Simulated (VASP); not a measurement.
**Na3Bi: relaxation of cell and atoms with optB88-vdW**

Crystal: Na3Bi.

```
Bi Na
1.0
     5.44800    0.00000    0.00000
    -2.72400    4.71811    0.00000
     0.00000    0.00000    9.65500
Bi Na
2 6
Direct
  0.66667 0.33333 0.75000
  0.33333 0.66667 0.25000
  0.66667 0.33333 0.41700
  0.33333 0.66667 0.91700
  0.66667 0.33333 0.08300
  0.33333 0.66667 0.58300
  0.00000 0.00000 0.75000
  0.00000 0.00000 0.25000
```

| Item | Value |
| --- | --- |
| Program | VASP 6.6.1 |
| Task | relaxation of cell and atoms |
| Functional | optB88-vdW |
| Potentials or basis | VASP PAW PBE potentials, release 64 (Bi_d, Na_pv) |
| Cutoff | 600 eV |
| k mesh | 5 × 5 × 3 |
| Occupations | fermi-dirac, width 0.05 eV |
| Spin | no spin polarisation |
| Further INCAR settings | ALGO = Normal; EDIFF = 1e-06; IBRION = 2; EDIFFG = -0.01; NSW = 60; ISIF = 3 |

| Item | Value |
| --- | --- |
| Relaxed volume | 30.69 Å³/atom |
| Relaxed cell | a = 5.424 Å, b = 5.424 Å, c = 9.638 Å, α = 90.00°, β = 90.00°, γ = 120.00° |
| Space group after relaxing (to 0.05 Å) | P6_3/mmc (No. 194) |
| Energy gained by relaxing | 0.2 meV/atom |
| Ionic steps | 3 |
| Pressure after relaxing | 0.0 GPa |
| Largest force after relaxing | 0.008 eV/Å |
| Band gap on the k mesh | none (metal or under the smearing width) |

Forces on the atoms (eV/Å):
```
Bi   0.000  0.000  0.000
Bi   0.000  0.000  0.000
Na   0.000  0.000  0.008
Na   0.000  0.000  0.008
Na   0.000  0.000 -0.008
Na   0.000  0.000 -0.008
Na   0.000  0.000  0.000
Na   0.000  0.000  0.000
```

Step by step:
| step | energy change (eV) | largest force (eV/Å) | pressure (GPa) | volume (Å³) |
| --- | --- | --- | --- | --- |
| 1 | 0.0000 | 0.0153 | -0.19 | 248.17 |
| 2 | -0.0013 | 0.0115 | -0.09 | 246.85 |
| 3 | -0.0017 | 0.0078 | 0.01 | 245.53 |

Final structure:
```yaml
crystal:
  lattice:
    - [5.42375, 0.00000, 0.00000]
    - [-2.71188, 4.69711, 0.00000]
    - [0.00000, 0.00000, 9.63775]
  atoms:
    - { symbol: Bi, position: [0.66667, 0.33333, 0.75000] }
    - { symbol: Bi, position: [0.33333, 0.66667, 0.25000] }
    - { symbol: Na, position: [0.66667, 0.33333, 0.41715] }
    - { symbol: Na, position: [0.33333, 0.66667, 0.91715] }
    - { symbol: Na, position: [0.66667, 0.33333, 0.08285] }
    - { symbol: Na, position: [0.33333, 0.66667, 0.58285] }
    - { symbol: Na, position: [0.00000, 0.00000, 0.75000] }
    - { symbol: Na, position: [0.00000, 0.00000, 0.25000] }
```

Levels at points of the mesh, in eV from the Fermi level:
```tsv
k point	band 34	band 35	band 36	band 37	band 38	band 39
(0.00, 0.00, 0.00)	-0.25	-0.21	-0.08	-0.08	1.39	3.59
```

Run time: 15 min on 1 thread of Intel(R) Xeon(R) Platinum 8259CL CPU @ 2.50GHz (Skylake/Cascade Lake), on a shared host, peak memory 1.3 GiB.

Caveat: the PAW data sets were made with another functional, which shifts forces and pressure a little; spin-orbit coupling is left out, which moves the levels of the heavy elements.
